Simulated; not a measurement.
## How Hg stores the work of compression

Theory: DFT PBEsol, scalar-relativistic, plane waves, PAW. (420 eV cutoff, 15×15×8 k-mesh, Gaussian smearing of 0.10 eV, no spin polarisation)

Starting point, cell and atoms relaxed:

```xyz
2
Lattice="3.3010 0.0000 0.0000 -1.6505 2.8588 0.0000 0.0000 0.0000 5.0320" Properties=species:S:1:pos:R:3 pbc="T T T"
Hg    1.6505    0.9529    3.7740
Hg    0.0000    1.9059    1.2580
```

Cell and atoms were relaxed at each target pressure within the start's symmetry (P6_3/mmc), at zero temperature; other phases can be more stable under pressure. H = E + PV with P the target; E is the free energy at the smearing used, whose derivative the pressure is, per atom and counted from zero pressure. The mesh named is that at zero pressure; some other pressures ran on another.

Spin–orbit coupling is left out, which can shift energies with elements as heavy as these.

```tsv
P (GPa)	V (Å³/atom)	E − E0 (meV)	H − H0 (meV)
0	23.743	0.0	0.0
1	23.029	2.1	145.9
4	21.593	22.5	561.6
12	19.701	113.1	1588.6
25	18.003	302.5	3111.6
50	16.211	707.6	5766.6
90	14.628	1380.7	9597.7
```

**Question.** Thermodynamics gives dH/dP = V along a relaxed path. Integrate V over P by the trapezoid rule and compare with the computed enthalpies.

**Answer.** With 1 eV/Å³ = 160.22 GPa, each step adds the mean volume times ΔP / 160.22:
| P (GPa) | ∫V dP (meV) | H − H0 (meV) | difference (meV) |
| --- | --- | --- | --- |
| 1 | 146.0 | 145.9 | 0.1 |
| 4 | 563.7 | 561.6 | 2.2 |
| 12 | 1594.7 | 1588.6 | 6.1 |
| 25 | 3124.3 | 3111.6 | 12.6 |
| 50 | 5793.6 | 5766.6 | 27.0 |
| 90 | 9643.2 | 9597.7 | 45.5 |

V(P) curves upward, so the trapezoid rule runs high; integrating a smooth curve through the same points puts that excess at about 46.4 meV at 90 GPa, against the 45.5 meV found.

**Question.** At 90 GPa, how much of the enthalpy change is stored energy and how much is the PV term?

**Answer.** E rises by 1381 meV/atom and PV is 90 × 14.628 / 160.22 = 8217 meV/atom, so PV makes 86 % of ΔH. So between rival structures at high pressure a small difference in volume can outweigh the difference in energy: 1 % of this volume is worth 82.2 meV/atom at this pressure.

**Question.** What bulk modulus do the lowest pressures give, and how is the compression shared among the axes?

**Answer.** From the pressures that the runs reached, -0.99 GPa (24.598 Å³) and 1.02 GPa (23.029 Å³), B = −ΔP/Δln V = 2.01 / 0.0659 = 30 GPa, a mean over that range. The linear compressibilities −Δln(length)/ΔP are 11.78 along a, 11.78 along b, 9.33 along c (in TPa⁻¹). With fixed angles they add up to 1/B: 32.89 against 32.89. Softest: a and b, at 36 % of the volume change per axis.

This form isn't the element's structure at ambient conditions.

Time and hardware: 8 of the runs behind this (inputs of 2 atoms) needed 26 s to 2.7 min of wall time each (median 81 s), on one thread (processor not recorded). For example: PBEsol cell relaxation, 26 s. Launch command: `dft run input.yaml --threads 1 --pin off --max-ram 1331MiB --backend cpu --events-out ev --progress --plain --runs-dir out`. The program was a development build.
